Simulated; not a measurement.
# HfS2: biaxial against axial strain

The task, for HfS2: map the energy over biaxial and axial strain.

Computed with an electronic-structure code (DFT LDA, scalar-relativistic, plane waves, PAW, unless a step's input says otherwise).

### Step 1. The starting structure

The structure is trigonal, space group P-3m1 (No. 164). The conventional cell has a = 3.640 Å, b = 3.640 Å, c = 6.056 Å, α = 90.00°, β = 90.00°, γ = 120.00°. Hf (site symmetry -3m) has 6 S at 2.54 Å as nearest neighbours. S (site symmetry 3m) has 3 Hf at 2.54 Å as nearest neighbours.

Structure file:

```
CELL_PARAMETERS angstrom
3.63966 0.00000 0.00000
-1.81983 3.15204 0.00000
0.00000 0.00000 6.05556
ATOMIC_POSITIONS crystal
Hf 0.00000 0.00000 0.00000
S 0.66667 0.33333 0.76395
S 0.33333 0.66667 0.23605
```

Source of the structure: the Materials Project (structure only).

### Step 2. A first look at the start

File input.yaml:

```yaml
crystal:
  lattice:
    - [3.63966418, 0.0, 0.0]
    - [-1.81983209, 3.1520416411, 0.0]
    - [0.0, 0.0, 6.05556247]
  atoms:
    - { symbol: Hf, position: [0.0, 0.0, 0.0] }
    - { symbol: S, position: [0.66666667, 0.33333333, 0.76395205] }
    - { symbol: S, position: [0.33333333, 0.66666667, 0.23604795] }
basis:
  ecutwfc: 420
kpoints:
  mp_grid: { grid: [6, 6, 4] }
hamiltonian:
  xc: lda
scf:
  occupations: { method: gaussian, width: 0.1 }
output:
  forces: true
  stress: true
  eigenvalues: true
```

Output, shortened:

```text
Warning: RAYON_NUM_THREADS=1 ignored (pool sized by the plan → 1); use --threads N
[...]
Pseudopotentials: kind: paw
Pseudopotential: Hf, paw, valence charge 26, recommended cutoff 420 eV (normal), Hf.paw
Pseudopotential: S, paw, valence charge 6, recommended cutoff 420 eV (normal), S.paw
Functional definition: SPW92
[...]
Crystal: 3 atoms, lattice volume = 69.472 Å³
Basis set: ecut = 420 eV, 1317 PW (Γ)
Bands: 23, of which v1, the nominal top of the filled ones, is band 19 counted from 1 (18 counted from 0)
Symmetry: 12 space group operations
Space group: P-3m1 (ITA 164), of the structure as read, at distance tolerance 4.1e-5 Å
k-points: 24 of 144
[...]
SCF iter   1: F=—  HF=-17220.616679 eV  |F-HF|=—  |Δ(HF+E_count)|=         —  Δρ=7.01e-3  dr2=5.96e-2  ethr=1.77e-3  ⟨swp⟩=5.0  Hψ=2280  notcnv=0
[...]
SCF iter   7: F=-17220.603551 eV  HF=-17220.603551 eV  |F-HF|=2.63e-8  |Δ(HF+E_count)|=   4.81e-7  Δρ=7.41e-6  dr2=6.01e-8  ethr=2.63e-10  ⟨swp⟩=3.4  Hψ=2426  notcnv=0
[...]
SCF converged after 7 iterations
Free energy (F): -17220.603551 eV
[...]
E sigma→0 (E₀):  -17220.603551 eV
Fermi energy:    8.690693 eV
[...]
--- Forces (eV/Å), atoms counted from 1 ---
  atom   1  Hf    -0.00000000     0.00000000     0.00000000
  atom   2  S      0.00000000     0.00000000     0.22034906
  atom   3  S     -0.00000000    -0.00000000    -0.22034906
[...]
--- Stress (GPa, compression-positive) ---
       -4.372429       0.000000       0.000000
        0.000000      -4.372429       0.000000
        0.000000       0.000000      -2.830740
  P = ⅓ Tr σ = -3.8585 GPa (-38.585 kbar)
--- Band table (eV; the first three rows and the last of 24) ---
  k-point 0: bands = ["-53.7647", "-22.4585", "-22.3490", "-22.3490", "-4.7968", "-3.9250", "-3.7820", "-3.7606", "-3.7606", "-3.7533", "-3.7533", "-3.7396", "-2.9445", "3.5638", "5.3990", "5.3990", "8.1341", "8.1709", "8.1709", "10.0429", "10.0429", "10.7095", "13.3799"]
[...]
```


No relaxation comes first: the listed cell is the starting point.

### Step 3. The reference: the undisturbed cell on the scan's mesh

File input.yaml:

```yaml
crystal:
  lattice:
    - [3.63966418, 0.0, 0.0]
    - [-1.81983209, 3.1520416411, 0.0]
    - [0.0, 0.0, 6.05556247]
  atoms:
    - { symbol: Hf, position: [0.0, 0.0, 0.0] }
    - { symbol: S, position: [0.6666666667, 0.3333333333, 0.76395205] }
    - { symbol: S, position: [0.3333333333, 0.6666666667, 0.23604795] }
basis:
  ecutwfc: 420
kpoints:
  mp_grid: { grid: [9, 9, 6] }
hamiltonian:
  xc: lda
scf:
  occupations: { method: gaussian, width: 0.05 }
output:
  forces: true
  stress: true
  eigenvalues: true
```

Output, shortened:

```text
Warning: RAYON_NUM_THREADS=1 ignored (pool sized by the plan → 1); use --threads N
[...]
Pseudopotentials: kind: paw
Pseudopotential: Hf, paw, valence charge 26, recommended cutoff 420 eV (normal), Hf.paw
Pseudopotential: S, paw, valence charge 6, recommended cutoff 420 eV (normal), S.paw
Functional definition: SPW92
[...]
Crystal: 3 atoms, lattice volume = 69.472 Å³
Basis set: ecut = 420 eV, 1317 PW (Γ)
Bands: 23, of which v1, the nominal top of the filled ones, is band 19 counted from 1 (18 counted from 0)
Symmetry: 12 space group operations
Space group: P-3m1 (ITA 164), of the structure as read, at distance tolerance 4.1e-5 Å
k-points: 62 of 486
[...]
SCF iter   1: F=—  HF=-17220.629444 eV  |F-HF|=—  |Δ(HF+E_count)|=         —  Δρ=7.29e-3  dr2=6.55e-2  ethr=1.77e-3  ⟨swp⟩=5.5  Hψ=5981  notcnv=0
[...]
SCF iter   7: F=-17220.614985 eV  HF=-17220.614986 eV  |F-HF|=3.82e-8  |Δ(HF+E_count)|=   4.39e-7  Δρ=7.44e-6  dr2=6.56e-8  ethr=2.63e-10  ⟨swp⟩=3.3  Hψ=6294  notcnv=0
[...]
SCF converged after 7 iterations
Free energy (F): -17220.614985 eV
[...]
E sigma→0 (E₀):  -17220.614985 eV
Fermi energy:    8.716075 eV
[...]
--- Forces (eV/Å), atoms counted from 1 ---
  atom   1  Hf    -0.00000000     0.00000000     0.00000000
  atom   2  S     -0.00000000     0.00000000     0.21077979
  atom   3  S      0.00000000    -0.00000000    -0.21077979
[...]
--- Stress (GPa, compression-positive) ---
       -4.518620       0.000000       0.000000
        0.000000      -4.518620       0.000000
        0.000000       0.000000      -2.765302
  P = ⅓ Tr σ = -3.9342 GPa (-39.342 kbar)
--- Band table (eV; the first three rows and the last of 62) ---
  k-point 0: bands = ["-53.7566", "-22.4491", "-22.3424", "-22.3424", "-4.8010", "-3.9197", "-3.7741", "-3.7528", "-3.7528", "-3.7451", "-3.7451", "-3.7325", "-2.9473", "3.5622", "5.3972", "5.3972", "8.1302", "8.1661", "8.1661", "10.0466", "10.0466", "10.7138", "13.3779"]
[...]
```

Run time: 8.8 s. Hardware: 1 thread of an Arm CPU, shared host; peak memory 0.36 GiB.

Reference values: F = -17220.6150 eV; pressure -3.93 GPa; largest force 0.211 eV/Å; gap on the mesh 1.05 eV.

### Step 4. Setting up biaxial against axial strain

The cell is strained by p along both x and y and by q along z, with fractional coordinates fixed.

### Step 5. At p = -0.080, q = -0.080

input.yaml, as its differences from that of step 3:

```diff
@@ -2,5 +2,5 @@
   lattice:
-    - [3.63966418, 0.0, 0.0]
-    - [-1.81983209, 3.1520416411, 0.0]
-    - [0.0, 0.0, 6.05556247]
+    - [3.3484910456, 0.0, 0.0]
+    - [-1.6742455228, 2.8998783098, 0.0]
+    - [0.0, 0.0, 5.5711174724]
   atoms:
```

Output, shortened:

```text
Warning: RAYON_NUM_THREADS=1 ignored (pool sized by the plan → 1); use --threads N
[...]
Pseudopotentials: kind: paw
Pseudopotential: Hf, paw, valence charge 26, recommended cutoff 420 eV (normal), Hf.paw
Pseudopotential: S, paw, valence charge 6, recommended cutoff 420 eV (normal), S.paw
Functional definition: SPW92
[...]
Crystal: 3 atoms, lattice volume = 54.097 Å³
Basis set: ecut = 420 eV, 1099 PW (Γ)
Bands: 23, of which v1, the nominal top of the filled ones, is band 19 counted from 1 (18 counted from 0)
Symmetry: 12 space group operations
Space group: P-3m1 (ITA 164), of the structure as read, at distance tolerance 3.8e-5 Å
k-points: 62 of 486
[...]
SCF iter   1: F=—  HF=-17219.596935 eV  |F-HF|=—  |Δ(HF+E_count)|=         —  Δρ=6.55e-3  dr2=2.14e-2  ethr=1.77e-3  ⟨swp⟩=5.9  Hψ=6325  notcnv=0
[...]
SCF iter   7: F=-17219.589947 eV  HF=-17219.589947 eV  |F-HF|=5.75e-9  |Δ(HF+E_count)|=   1.52e-7  Δρ=6.63e-6  dr2=2.56e-8  ethr=2.63e-10  ⟨swp⟩=3.2  Hψ=6293  notcnv=0
[...]
SCF converged after 7 iterations
Free energy (F): -17219.589947 eV
[...]
E sigma→0 (E₀):  -17219.589947 eV
Fermi energy:    12.562566 eV
[...]
--- Forces (eV/Å), atoms counted from 1 ---
  atom   1  Hf     0.00000000     0.00000000     0.00000000
  atom   2  S      0.00000000    -0.00000000    -3.86455529
  atom   3  S      0.00000000     0.00000000     3.86455529
[...]
--- Stress (GPa, compression-positive) ---
       33.561769      -0.000000       0.000000
        0.000000      33.561769       0.000000
       -0.000000       0.000000      29.299874
  P = ⅓ Tr σ = 32.1411 GPa (321.411 kbar)
--- Band table (eV; the first three rows and the last of 62) ---
  k-point 0: bands = ["-49.0550", "-18.0476", "-17.7814", "-17.7814", "-2.3087", "0.0921", "0.9852", "0.9852", "0.9989", "1.0396", "1.0396", "1.0544", "1.3330", "6.0606", "8.3898", "8.3898", "12.0503", "12.3359", "12.3359", "13.8692", "13.8692", "14.7869", "18.2095"]
[...]
```

Wall time 6.8 s (1 thread of an Arm CPU, shared host); peak memory 0.34 GiB.

### Step 6. At p = -0.080, q = 0.000

input.yaml, as its differences from that of step 5:

```diff
@@ -4,3 +4,3 @@
     - [-1.6742455228, 2.8998783098, 0.0]
-    - [0.0, 0.0, 5.5711174724]
+    - [0.0, 0.0, 6.05556247]
   atoms:
```

Output, shortened:

```text
Warning: RAYON_NUM_THREADS=1 ignored (pool sized by the plan → 1); use --threads N
[...]
Pseudopotentials: kind: paw
Pseudopotential: Hf, paw, valence charge 26, recommended cutoff 420 eV (normal), Hf.paw
Pseudopotential: S, paw, valence charge 6, recommended cutoff 420 eV (normal), S.paw
Functional definition: SPW92
[...]
Crystal: 3 atoms, lattice volume = 58.801 Å³
Basis set: ecut = 420 eV, 1161 PW (Γ)
Bands: 23, of which v1, the nominal top of the filled ones, is band 19 counted from 1 (18 counted from 0)
Symmetry: 12 space group operations
Space group: P-3m1 (ITA 164), of the structure as read, at distance tolerance 3.9e-5 Å
k-points: 62 of 486
[...]
SCF iter   1: F=—  HF=-17220.200871 eV  |F-HF|=—  |Δ(HF+E_count)|=         —  Δρ=6.42e-3  dr2=2.95e-2  ethr=1.77e-3  ⟨swp⟩=6.0  Hψ=6243  notcnv=0
[...]
SCF iter   7: F=-17220.193330 eV  HF=-17220.193330 eV  |F-HF|=1.86e-10  |Δ(HF+E_count)|=   1.89e-7  Δρ=6.56e-6  dr2=3.04e-8  ethr=2.63e-10  ⟨swp⟩=3.2  Hψ=6247  notcnv=0
[...]
SCF converged after 7 iterations
Free energy (F): -17220.193330 eV
[...]
E sigma→0 (E₀):  -17220.193312 eV
Entropy (-TS):   -0.000036 eV (-0.012 meV/atom)
Fermi energy:    11.086853 eV
[...]
--- Forces (eV/Å), atoms counted from 1 ---
  atom   1  Hf     0.00000000     0.00000000     0.00000000
  atom   2  S     -0.00000000     0.00000000    -1.82125474
  atom   3  S      0.00000000    -0.00000000     1.82125474
[...]
--- Stress (GPa, compression-positive) ---
       20.326999       0.000000       0.000000
        0.000000      20.326999      -0.000000
        0.000000       0.000000      12.275548
  P = ⅓ Tr σ = 17.6432 GPa (176.432 kbar)
--- Band table (eV; the first three rows and the last of 62) ---
  k-point 0: bands = ["-50.6219", "-19.5258", "-19.2681", "-19.2681", "-3.2753", "-1.3976", "-0.5948", "-0.5903", "-0.5903", "-0.5509", "-0.5509", "-0.5402", "-0.3508", "5.0189", "7.6996", "7.6996", "10.2234", "11.0111", "11.0111", "12.6573", "12.6573", "12.7987", "16.7625"]
[...]
```

Run time: 7.2 s. Hardware: 1 thread of an Arm CPU, shared host; peak memory 0.35 GiB.

### Step 7. Point p = -0.080, q = 0.080

input.yaml, as its differences from that of step 6:

```diff
@@ -4,3 +4,3 @@
     - [-1.6742455228, 2.8998783098, 0.0]
-    - [0.0, 0.0, 6.05556247]
+    - [0.0, 0.0, 6.5400074676]
   atoms:
```

Output, shortened:

```text
Warning: RAYON_NUM_THREADS=1 ignored (pool sized by the plan → 1); use --threads N
[...]
Pseudopotentials: kind: paw
Pseudopotential: Hf, paw, valence charge 26, recommended cutoff 420 eV (normal), Hf.paw
Pseudopotential: S, paw, valence charge 6, recommended cutoff 420 eV (normal), S.paw
Functional definition: SPW92
[...]
Crystal: 3 atoms, lattice volume = 63.505 Å³
Basis set: ecut = 420 eV, 1257 PW (Γ)
Bands: 23, of which v1, the nominal top of the filled ones, is band 19 counted from 1 (18 counted from 0)
Symmetry: 12 space group operations
Space group: P-3m1 (ITA 164), of the structure as read, at distance tolerance 4.0e-5 Å
k-points: 62 of 486
[...]
SCF iter   1: F=—  HF=-17220.352955 eV  |F-HF|=—  |Δ(HF+E_count)|=         —  Δρ=7.30e-3  dr2=6.08e-2  ethr=1.77e-3  ⟨swp⟩=6.0  Hψ=6293  notcnv=0
[...]
SCF iter   7: F=-17220.340453 eV  HF=-17220.340453 eV  |F-HF|=2.56e-8  |Δ(HF+E_count)|=   1.11e-7  Δρ=4.63e-6  dr2=2.74e-8  ethr=2.63e-10  ⟨swp⟩=5.9  Hψ=6221  notcnv=0
[...]
SCF converged after 7 iterations
Free energy (F): -17220.340453 eV
[...]
E sigma→0 (E₀):  -17220.340079 eV
Entropy (-TS):   -0.000747 eV (-0.249 meV/atom)
Fermi energy:    9.863999 eV
[...]
--- Forces (eV/Å), atoms counted from 1 ---
  atom   1  Hf    -0.00000000     0.00000000     0.00000000
  atom   2  S      0.00000000     0.00000000    -0.02938614
  atom   3  S      0.00000000     0.00000000     0.02938614
[...]
--- Stress (GPa, compression-positive) ---
       10.893900      -0.000000       0.000000
       -0.000000      10.893900       0.000000
        0.000000       0.000000      -1.711942
  P = ⅓ Tr σ = 6.6920 GPa (66.920 kbar)
--- Band table (eV; the first three rows and the last of 62) ---
  k-point 0: bands = ["-51.9757", "-20.7840", "-20.5661", "-20.5661", "-4.1087", "-2.6428", "-1.9733", "-1.9543", "-1.9543", "-1.9245", "-1.9245", "-1.9234", "-1.7857", "4.0939", "7.1506", "7.1506", "8.6425", "9.9302", "9.9302", "11.1266", "11.6279", "11.6279", "15.1300"]
[...]
```

Run time: 7.5 s. Hardware: 1 thread of an Arm CPU, shared host; peak memory 0.36 GiB.

### Step 8. Point p = 0.000, q = -0.080

input.yaml, as its differences from that of step 7:

```diff
@@ -2,5 +2,5 @@
   lattice:
-    - [3.3484910456, 0.0, 0.0]
-    - [-1.6742455228, 2.8998783098, 0.0]
-    - [0.0, 0.0, 6.5400074676]
+    - [3.63966418, 0.0, 0.0]
+    - [-1.81983209, 3.1520416411, 0.0]
+    - [0.0, 0.0, 5.5711174724]
   atoms:
```

Output, shortened:

```text
Warning: RAYON_NUM_THREADS=1 ignored (pool sized by the plan → 1); use --threads N
[...]
Pseudopotentials: kind: paw
Pseudopotential: Hf, paw, valence charge 26, recommended cutoff 420 eV (normal), Hf.paw
Pseudopotential: S, paw, valence charge 6, recommended cutoff 420 eV (normal), S.paw
Functional definition: SPW92
[...]
Crystal: 3 atoms, lattice volume = 63.914 Å³
Basis set: ecut = 420 eV, 1243 PW (Γ)
Bands: 23, of which v1, the nominal top of the filled ones, is band 19 counted from 1 (18 counted from 0)
Symmetry: 12 space group operations
Space group: P-3m1 (ITA 164), of the structure as read, at distance tolerance 4.0e-5 Å
k-points: 62 of 486
[...]
SCF iter   1: F=—  HF=-17220.559701 eV  |F-HF|=—  |Δ(HF+E_count)|=         —  Δρ=7.36e-3  dr2=5.62e-2  ethr=1.77e-3  ⟨swp⟩=5.4  Hψ=6086  notcnv=0
[...]
SCF iter   7: F=-17220.546549 eV  HF=-17220.546549 eV  |F-HF|=2.34e-9  |Δ(HF+E_count)|=   3.10e-7  Δρ=6.09e-6  dr2=3.77e-8  ethr=2.63e-10  ⟨swp⟩=3.0  Hψ=5899  notcnv=0
[...]
SCF converged after 7 iterations
Free energy (F): -17220.546549 eV
[...]
E sigma→0 (E₀):  -17220.546549 eV
Fermi energy:    10.211773 eV
[...]
--- Forces (eV/Å), atoms counted from 1 ---
  atom   1  Hf    -0.00000000     0.00000000     0.00000000
  atom   2  S      0.00000000     0.00000000    -1.11811411
  atom   3  S     -0.00000000    -0.00000000     1.11811411
[...]
--- Stress (GPa, compression-positive) ---
        1.550831       0.000000       0.000000
        0.000000       1.550831       0.000000
        0.000000       0.000000       6.998724
  P = ⅓ Tr σ = 3.3668 GPa (33.668 kbar)
--- Band table (eV; the first three rows and the last of 62) ---
  k-point 0: bands = ["-52.3349", "-21.0881", "-20.9714", "-20.9714", "-3.9630", "-2.5705", "-2.3353", "-2.3226", "-2.3226", "-2.3105", "-2.3105", "-2.2894", "-1.5090", "4.5332", "6.0709", "6.0709", "9.3421", "9.3421", "9.6983", "11.1957", "11.1957", "12.3372", "15.0093"]
[...]
```

It took 7.7 s on 1 thread of an Arm CPU, shared host; peak memory 0.35 GiB.

### Step 9. p = 0.000, q = 0.080

input.yaml, as its differences from that of step 8:

```diff
@@ -4,3 +4,3 @@
     - [-1.81983209, 3.1520416411, 0.0]
-    - [0.0, 0.0, 5.5711174724]
+    - [0.0, 0.0, 6.5400074676]
   atoms:
```

Output, shortened:

```text
[...]
SCF converged after 8 iterations
Free energy (F): -17220.371953 eV
[...]
E sigma→0 (E₀):  -17220.371953 eV
Fermi energy:    7.610611 eV
[...]
--- Forces (eV/Å), atoms counted from 1 ---
  atom   1  Hf     0.00000000    -0.00000000     0.00000000
  atom   2  S      0.00000000     0.00000000     1.45475202
  atom   3  S     -0.00000000    -0.00000000    -1.45475202
[...]
--- Stress (GPa, compression-positive) ---
       -8.032601      -0.000000       0.000000
        0.000000      -8.032601       0.000000
        0.000000      -0.000000     -11.024201
  P = ⅓ Tr σ = -9.0298 GPa (-90.298 kbar)
--- Band table (eV; the first three rows and the last of 62) ---
  k-point 0: bands = ["-54.9984", "-23.6266", "-23.5475", "-23.5475", "-5.5124", "-5.1034", "-5.0305", "-5.0024", "-5.0024", "-4.9967", "-4.9967", "-4.9950", "-4.1176", "2.7067", "4.8657", "4.8657", "6.7711", "7.2203", "7.2203", "9.0656", "9.0656", "9.2965", "11.8192"]
[...]
```

Run time: 10 s. Hardware: 1 thread of an Arm CPU, shared host; peak memory 0.37 GiB.

### Step 10. At p = 0.080, q = -0.080

input.yaml, as its differences from that of step 9:

```diff
@@ -2,5 +2,5 @@
   lattice:
-    - [3.63966418, 0.0, 0.0]
-    - [-1.81983209, 3.1520416411, 0.0]
-    - [0.0, 0.0, 6.5400074676]
+    - [3.9308373144, 0.0, 0.0]
+    - [-1.9654186572, 3.4042049724, 0.0]
+    - [0.0, 0.0, 5.5711174724]
   atoms:
```

Output, shortened:

```text
[...]
SCF converged after 7 iterations
Free energy (F): -17220.040858 eV
[...]
E sigma→0 (E₀):  -17220.040858 eV
Fermi energy:    8.272069 eV
[...]
--- Forces (eV/Å), atoms counted from 1 ---
  atom   1  Hf     0.00000000     0.00000000     0.00000000
  atom   2  S     -0.00000000    -0.00000000     0.50138318
  atom   3  S     -0.00000000     0.00000000    -0.50138318
[...]
--- Stress (GPa, compression-positive) ---
      -14.639772       0.000000      -0.000000
       -0.000000     -14.639772      -0.000000
       -0.000000      -0.000000      -3.281134
  P = ⅓ Tr σ = -10.8536 GPa (-108.536 kbar)
--- Band table (eV; the first three rows and the last of 62) ---
  k-point 0: bands = ["-55.0921", "-23.7352", "-23.6197", "-23.6197", "-5.2336", "-5.1661", "-5.1218", "-5.1151", "-5.1151", "-5.1006", "-5.1006", "-5.0747", "-3.4153", "3.3557", "4.3399", "4.3399", "7.0715", "7.0715", "7.7858", "9.0234", "9.0234", "9.7938", "12.3557"]
[...]
```

Run time: 9.4 s. Hardware: 1 thread of an Arm CPU, shared host; peak memory 0.37 GiB.

### Step 11. Point p = 0.080, q = 0.000

input.yaml, as its differences from that of step 10:

```diff
@@ -4,3 +4,3 @@
     - [-1.9654186572, 3.4042049724, 0.0]
-    - [0.0, 0.0, 5.5711174724]
+    - [0.0, 0.0, 6.05556247]
   atoms:
```

Output, shortened:

```text
[...]
SCF converged after 7 iterations
Free energy (F): -17219.791922 eV
[...]
E sigma→0 (E₀):  -17219.791922 eV
Fermi energy:    6.986700 eV
[...]
--- Forces (eV/Å), atoms counted from 1 ---
  atom   1  Hf    -0.00000000     0.00000000     0.00000000
  atom   2  S      0.00000000    -0.00000000     1.36338523
  atom   3  S     -0.00000000     0.00000000    -1.36338523
[...]
--- Stress (GPa, compression-positive) ---
      -16.591525       0.000000       0.000000
        0.000000     -16.591525      -0.000000
        0.000000      -0.000000      -8.859433
  P = ⅓ Tr σ = -14.0142 GPa (-140.142 kbar)
--- Band table (eV; the first three rows and the last of 62) ---
  k-point 0: bands = ["-56.3695", "-24.9639", "-24.8700", "-24.8700", "-6.4309", "-6.4085", "-6.3983", "-6.3983", "-6.3841", "-6.3841", "-6.3705", "-5.9893", "-4.6167", "2.4430", "3.6895", "3.6895", "6.0238", "6.0238", "6.4339", "7.9454", "7.9454", "8.5165", "10.6169"]
[...]
```

Run time: 9.8 s. Hardware: 1 thread of an Arm CPU, shared host; peak memory 0.38 GiB.

### Step 12. p = 0.080, q = 0.080

input.yaml, as its differences from that of step 11:

```diff
@@ -4,3 +4,3 @@
     - [-1.9654186572, 3.4042049724, 0.0]
-    - [0.0, 0.0, 6.05556247]
+    - [0.0, 0.0, 6.5400074676]
   atoms:
```

Output, shortened:

```text
Warning: RAYON_NUM_THREADS=1 ignored (pool sized by the plan → 1); use --threads N
[...]
Pseudopotentials: kind: paw
Pseudopotential: Hf, paw, valence charge 26, recommended cutoff 420 eV (normal), Hf.paw
Pseudopotential: S, paw, valence charge 6, recommended cutoff 420 eV (normal), S.paw
Functional definition: SPW92
[...]
Crystal: 3 atoms, lattice volume = 87.514 Å³
Basis set: ecut = 420 eV, 1761 PW (Γ)
Bands: 23, of which v1, the nominal top of the filled ones, is band 19 counted from 1 (18 counted from 0)
Symmetry: 12 space group operations
Space group: P-3m1 (ITA 164), of the structure as read, at distance tolerance 4.4e-5 Å
k-points: 62 of 486
[...]
SCF iter   1: F=—  HF=-17219.355202 eV  |F-HF|=—  |Δ(HF+E_count)|=         —  Δρ=7.33e-3  dr2=1.00e-1  ethr=1.77e-3  ⟨swp⟩=5.7  Hψ=5614  notcnv=0
[...]
SCF iter   8: F=-17219.335218 eV  HF=-17219.335218 eV  |F-HF|=2.64e-9  |Δ(HF+E_count)|=   8.86e-9  Δρ=2.08e-6  dr2=7.53e-9  ethr=2.46e-10  ⟨swp⟩=4.0  Hψ=4935  notcnv=0
[...]
SCF converged after 8 iterations
Free energy (F): -17219.335218 eV
[...]
E sigma→0 (E₀):  -17219.335218 eV
Fermi energy:    5.852141 eV
[...]
--- Forces (eV/Å), atoms counted from 1 ---
  atom   1  Hf     0.00000000     0.00000000     0.00000000
  atom   2  S      0.00000000    -0.00000000     2.19647574
  atom   3  S      0.00000000     0.00000000    -2.19647574
[...]
--- Stress (GPa, compression-positive) ---
      -17.197007      -0.000000       0.000000
        0.000000     -17.197007      -0.000000
        0.000000      -0.000000     -13.593951
  P = ⅓ Tr σ = -15.9960 GPa (-159.960 kbar)
--- Band table (eV; the first three rows and the last of 62) ---
  k-point 0: bands = ["-57.4777", "-26.0228", "-25.9596", "-25.9596", "-7.5363", "-7.5202", "-7.5106", "-7.5106", "-7.4967", "-7.4967", "-7.4955", "-6.6350", "-5.5969", "1.6430", "3.1713", "3.1713", "5.1742", "5.1742", "5.2528", "7.0276", "7.0276", "7.3959", "9.1686"]
[...]
```

Wall time 12 s (1 thread of an Arm CPU, shared host); peak memory 0.38 GiB.

[end of part 1 of 2]
